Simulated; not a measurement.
CHF3 on a (110) slab of MgF2 (P4_2/mnm (No. 136)), 6 planes, outer planes F (top) and F (bottom), 1 a cell of 40.5 Å², relaxed and still whole (its atoms last):

```
CELL_PARAMETERS angstrom
6.15247 0.00000 0.00000
0.00000 6.58766 0.00000
0.00000 0.00000 26.12818
ATOMIC_POSITIONS crystal
F 0.00000 0.00000 0.30618
F 0.50000 0.00000 0.30618
Mg 0.00000 0.50000 0.35582
Mg 0.50000 0.50000 0.35582
Mg 0.25000 0.00000 0.35582
Mg 0.75000 0.00000 0.35582
F 0.25000 0.30311 0.35582
F 0.75000 0.30311 0.35582
F 0.25000 0.69689 0.35582
F 0.75000 0.69689 0.35582
F 0.00000 0.00000 0.40546
F 0.50000 0.00000 0.40546
F 0.00320 0.50422 0.43218
F 0.49700 0.50414 0.43216
Mg 0.00007 0.00120 0.47968
Mg 0.50041 0.00138 0.47964
Mg 0.25020 0.49992 0.48835
Mg 0.75006 0.50371 0.48420
F 0.25035 0.81113 0.48854
F 0.75002 0.81059 0.48421
F 0.25025 0.19035 0.48584
F 0.75020 0.19372 0.48159
F 0.99371 0.49225 0.53141
F 0.50656 0.49222 0.53140
F 0.93209 0.02702 0.57006
C 0.75375 0.12445 0.59046
F 0.75573 0.09286 0.64065
F 0.57302 0.02894 0.57086
H 0.75461 0.28551 0.57996
```

The calculation used DFT PBE+D3(BJ), scalar-relativistic, plane waves, PAW. Plane waves to 420 eV, a k mesh through Γ of 3×3×1 on the computed 29-atom cell and Gaussian smearing (0.05 eV); no spin polarisation. The cell repeats along c with a dipole correction in the vacuum.

It binds with 0.61 eV a molecule against the clean slab and the free molecule (no zero-point or thermal terms); its shortest contact is H–F 2.37 Å. Take first-order desorption with no barrier to adsorption, no reaction on the face and an assumed prefactor of 10^13 s⁻¹.

Question: How long does a molecule stay at 473 K?

Answer: τ = ν⁻¹·exp(E/k_BT) with k_BT = 0.0408 eV: E/k_BT = 15.0, so τ ≈ 3×10^-7 s. At about one hit a site a second (10⁻⁶ mbar) the coverage is near τ × 1 s⁻¹, so a layer needs roughly 3×10^0 mbar.

Question: Where does its peak lie in a desorption experiment heated at 1 K/s?

Answer: The peak obeys E/(k_B·T_p²) = (ν/β)·exp(−E/k_BT_p). Solving gives T_p ≈ 222 K (E/k_BT_p = 31.9). An error of 0.1 eV in E moves it by about 36 K, and larger molecules have larger prefactors, which lowers it.

Question: Is this physisorption or chemisorption?

Answer: The tightest contact, F–Mg 2.40 Å, is 1.21 times the sum of covalent radii, and deformation and lateral interaction add up to +0.09 eV; about 0.07 e cross the plane between them. It lies between the two: closer or more distorted than a van der Waals contact, longer than a covalent bond.

The clean reference is an ideal cut relaxed in this small cell. Real faces with dangling bonds reconstruct or are passivated, and a lower clean face would weaken the binding, shorten τ and lower T_p.

The molecule may also break up before it leaves, which wasn't tried.

Cost: 7 runs of about 5.1 core-hours in all, on Arm Neoverse V1 (shared hosts).